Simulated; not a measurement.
# Cu2Se: a single-point run

The task is a single-point run on Cu2Se. The structure is shown as the input types it.

Computed with an electronic-structure code (density functional or hybrid calculation with the settings of its input, plane waves (as first typed), unless a step's input says otherwise).

1 further run of the same task is left out (for a known fault of the program).

### Step 1. The structure to begin with

The structure is cubic, space group F-43m (No. 216). The conventional cell has a = 5.739 Å, b = 5.739 Å, c = 5.739 Å, α = 90.00°, β = 90.00°, γ = 90.00°. Cu (site symmetry -43m) has 4 Cu at 2.49 Å and 4 Se at 2.49 Å as nearest neighbours. Around Cu (site symmetry -43m) lie 4 Cu at 2.49 Å and 6 Se at 2.87 Å. Around Se (site symmetry -43m) lie 10 Cu at 2.49 to 2.87 Å.

Coordinates:

```cif
data_structure
_symmetry_space_group_name_H-M 'F-43m'
_symmetry_Int_Tables_number 216
_cell_length_a 5.7393
_cell_length_b 5.7393
_cell_length_c 5.7393
_cell_angle_alpha 90.000
_cell_angle_beta 90.000
_cell_angle_gamma 90.000
_cell_volume 189.05
loop_
_atom_site_label
_atom_site_type_symbol
_atom_site_symmetry_multiplicity
_atom_site_Wyckoff_symbol
_atom_site_fract_x
_atom_site_fract_y
_atom_site_fract_z
_atom_site_occupancy
Cu1 Cu 4 d 0.25000 0.25000 0.75000 1
Cu2 Cu 4 b 0.50000 0.00000 0.00000 1
Se1 Se 4 a 0.00000 0.00000 0.00000 1
```

### Step 2. The run

File input.yaml:

```yaml
crystal:
  lattice:
    - [0.0, 2.8696595416, 2.8696595416]
    - [2.8696595416, 0.0, 2.8696595416]
    - [2.8696595416, 2.8696595416, 0.0]
  atoms:
    - { symbol: Cu, position: [0.25, 0.25, 0.25] }
    - { symbol: Cu, position: [0.5, 0.5, 0.5] }
    - { symbol: Se, position: [0.0, 0.0, 0.0] }
kpoints:
  mp_grid: { grid: [6, 6, 6] }
hamiltonian:
  xc: r2scan
scf:
  occupations: { method: fermi_dirac, width: 0.02 }
  n_extra_bands: 4
  max_iter: 50
output:
  forces: true
  stress: true
  eigenvalues: true
basis:
  ecutwfc: 120
```

Started as:

```sh
$ dft run input.yaml --threads 4 --pin off --max-ram 3686MiB --backend cpu --events-out ev --progress --plain --runs-dir out
```

**Question.** How will this run end, and is anything wrong with its input?

The run converged and reported no error, with warnings (cutoff below recommended). It gives a pressure of 268 GPa, which is large; a structure far from rest gives such values too, whatever the setting.

In the input, basis.ecutwfc is 120. The basis cutoff is far too low: the plane waves can't represent the orbitals near the cores. The potentials' recommended cutoff is 500 eV.

To check: delete basis.ecutwfc (the default then holds).

Of two timed runs behind this (inputs of 3 atoms), the shorter took 1.2 s of wall time and the longer 3.5 s, on 4 threads (processor not recorded). Among them: r2SCAN single point, 3.5 s. The program was a development build.
